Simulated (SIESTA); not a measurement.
Crystal: SiC (Moissanite 3C).

```
Si C
1.0
     0.00000    2.17900    2.17900
     2.17900    0.00000    2.17900
     2.17900    2.17900    0.00000
Si C
1 1
Direct
  0.00000 0.00000 0.00000
  0.75000 0.75000 0.75000
```

Program: SIESTA 5.4.2. Alike in all runs: task band structure; no spin polarisation; cell as given; k mesh 10 × 10 × 10; smearing fermi-dirac 0.05 eV; grid cutoff 500 Ry; energy shift 0.003 Ry.

**Question.** Order these runs on this cell by their pressure, lowest first.
A. level LDA; potentials or basis PseudoDojo 0.4 standard (LDA files), DZP (energy shift 0.003 Ry)
B. level PBEsol; potentials or basis PseudoDojo 0.4 standard (PBEsol files), DZP (energy shift 0.003 Ry)
C. level BLYP; potentials or basis PseudoDojo 0.4 standard (PBE files), DZP (energy shift 0.003 Ry)

**Answer.** A (-2.1 GPa), B (2.9 GPa), C (13.0 GPa).

Caveats: the basis of atomic orbitals isn't converged, which shifts pressures, moduli and gaps; the potentials were made for another functional, which shifts forces and pressure (some runs).

Runs at the PBE level aren't shown here.

Wall time of the runs with 2 atoms in the input: PBEsol band structure, 34 s; LDA band structure, 36 s; BLYP band structure, 36 s. They ran on one thread of Arm Neoverse V2. This isn't a like-for-like benchmark. The hosts were shared with other jobs.
